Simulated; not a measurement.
# SnPbTe$_{2}$: how the free axis answers a strain

SnPbTe$_{2}$, P4/mmm, a = 4.593 Å, c = 6.493 Å. The structure is a Materials Project entry; whether it is the stable form wasn't checked. The program: PBE, PAW, 420 eV, Γ-centred 8×8×6 mesh on 4 atoms, Gaussian smearing 0.01 eV; no spin polarisation. Series: biaxial strain in the a-b plane, c and atoms relaxed; x is the strain in per cent. y is the change of c in per cent of 6.493 Å.

| x (%) | y (%) |
| --- | --- |
| -6.0 | ? |
| -4.0 | 0.35 |
| -2.0 | 0.18 |
| 0.0 | 0.00 |
| 2.0 | -0.18 |
| 4.0 | -0.37 |
| 6.0 | -0.58 |

Fit y = c1 x + c2 x² to the other rows, say what c1 measures, and predict the missing y.

Least squares on the rows shown. y = −0.09066 x − 0.0008791 x². With no stress along c, c1 = −2C13/C33 = -0.091. At x = -6.0 the fit asked for gives 0.51 %. The run gave 0.52 %, so the fit is 0.01 % too low, a small miss on the scale of the series.

Spin–orbit coupling is left out, which can shift energies with elements as heavy as these.

Cost: 7 runs of about 8.3 core-minutes in all, on AMD EPYC 7R43 (Zen 3) (shared hosts).